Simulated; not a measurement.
The system is HfPbO3.

```xyz
5
Lattice="4.1555 0.0000 0.0000 0.0000 4.1555 0.0000 0.0000 0.0000 4.1555" Properties=species:S:1:pos:R:3 pbc="T T T"
Pb    0.0000    0.0000    0.0000
Hf    2.0777    2.0777    2.0777
O     2.0777    2.0777    0.0000
O     2.0777    0.0000    2.0777
O     0.0000    2.0777    2.0777
```

The cell comes from a database or a generator and needn't be the stable form of this composition.

Base run:

- Program: an electronic-structure code
- Functional: r2SCAN
- Potentials or basis: all-electron LAPW, scalar-relativistic
- Cutoff: 397 eV (chosen from the basis error)
- Basis error allowed: 0.002 eV/atom
- k mesh: 7 × 7 × 7
- Occupations: fermi-dirac, width 0.05 eV
- Spin: no spin polarisation

Its results: band gap on the k mesh 3.17 eV, indirect (least direct gap 3.25 eV); pressure -2.9 GPa.

Q: The run is repeated on the same cell with these changes: functional from r2SCAN to PBEsol. What comes out?

A: Band gap on the k mesh 2.62 eV, indirect (least direct gap 2.73 eV); pressure -4.4 GPa.

r2SCAN gives the wider gap, since meta-GGAs in the generalised Kohn-Sham scheme recover part of the derivative discontinuity.

Caveats: spin-orbit coupling is left out, which as a rule narrows the gap of such compounds by several tenths of an eV; the mesh misses the band edges, which the band path finds closer together.

Wall times with 5 atoms in the input: PBEsol band structure, 24 s; r2SCAN band structure, 25 s. They ran on 4 threads of Arm Neoverse V2. Launch command: `dft run input.yaml --threads 4 --pin off --max-ram 12288MiB --backend cpu --events-out ev --progress --plain --runs-dir out`. The times give a sense of scale, and aren't a controlled comparison. The hosts were shared, so the times are rough. The program was a development build.
